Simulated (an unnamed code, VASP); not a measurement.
# One calculation of TiSe2, two programs

The input INCAR:

```
  ALGO = Normal
  EDIFF = 1E-6
  ENCUT = 520
  GGA = PE
  ISIF = 2
  ISMEAR = 0
  LASPH = True
  LCHARG = False
  LREAL = False
  LWAVE = False
  NELM = 80
  PREC = Accurate
  SIGMA = 0.03
```

File KPOINTS:

```
k-points
0
Gamma
  9 9 5
```

POSCAR

```
TiSe2
1.0
    3.5360000000      0.0000000000      0.0000000000
   -1.7680000000      3.0622658278      0.0000000000
    0.0000000000      0.0000000000      6.0040000000
Se Ti
2 1
Direct
    0.6666666667      0.3333333333      0.7448000000
    0.3333333333      0.6666666667      0.2552000000
    0.0000000000      0.0000000000      0.0000000000
```

File input.yaml:

```yaml
crystal:
  lattice:
    - [3.536, 0.0, 0.0]
    - [-1.768, 3.0622658278, 0.0]
    - [0.0, 0.0, 6.004]
  atoms:
    - { symbol: Se, position: [0.6666666667, 0.3333333333, 0.7448] }
    - { symbol: Se, position: [0.3333333333, 0.6666666667, 0.2552] }
    - { symbol: Ti, position: [0.0, 0.0, 0.0] }
hamiltonian:
  xc: pbe
  pseudopotentials: { kind: paw }
kpoints:
  mp_grid: { grid: [9, 9, 5] }
scf:
  occupations: { method: gaussian, width: 0.03 }
output:
  forces: true
  stress: true
  eigenvalues: true
```

Alike in both runs: task single point; functional PBE; k mesh 9 × 9 × 5; occupations gaussian, width 0.03 eV; no spin polarisation.

```csv
,VASP,unnamed code
version,VASP 6.6.1,unnamed code
potentials or method,"VASP PAW PBE potentials, release 64 (Se, Ti_sv)",unnamed-code PAW
plane-wave cutoff (eV),520,420
valence electrons in the cell,24,44
```

```tsv
	VASP	unnamed code	unnamed code less VASP
gap on the k mesh at the Fermi level (eV)	none	none	-
pressure (GPa)	1.5	1.4	-0.11
largest component of the traceless stress (GPa)	0.79	0.78	-0.016
rms of the force components (eV/Å)	0.042	0.034	-0.0082
```

Atom by atom the forces differ by 0.008 eV/Å (rms over components). A gap of «none» marks a metal or a gap that the smearing closes. The functional is the same, so the differences come from potentials, cutoffs and numerics. The two sets of potentials don't hold the same shells in valence.

Caveats: this functional lacks dispersion, which binds the layers, so the pressure and a relaxed spacing across them are unreliable.

How long it took:

|  | VASP | unnamed code |
| --- | --- | --- |
| wall time | not given | 12 s |
| run on | 1 core | 2 threads |
| processor | Intel Xeon 6975P-C (Granite Rapids) | Intel Xeon at 2.5 GHz (Skylake/Cascade Lake) |
| launch command | `mpirun -np 1 vasp_std > vasp.out` | `dft run input.yaml --threads 2 --pin off --max-ram 5632MiB --backend cpu --events-out ev --progress --plain --runs-dir out` |

Each time is that of a single run on a shared host, so it is rough. A run may also have computed things that aren't shown. The unnamed code was a development build. These times show the scale of the cost.
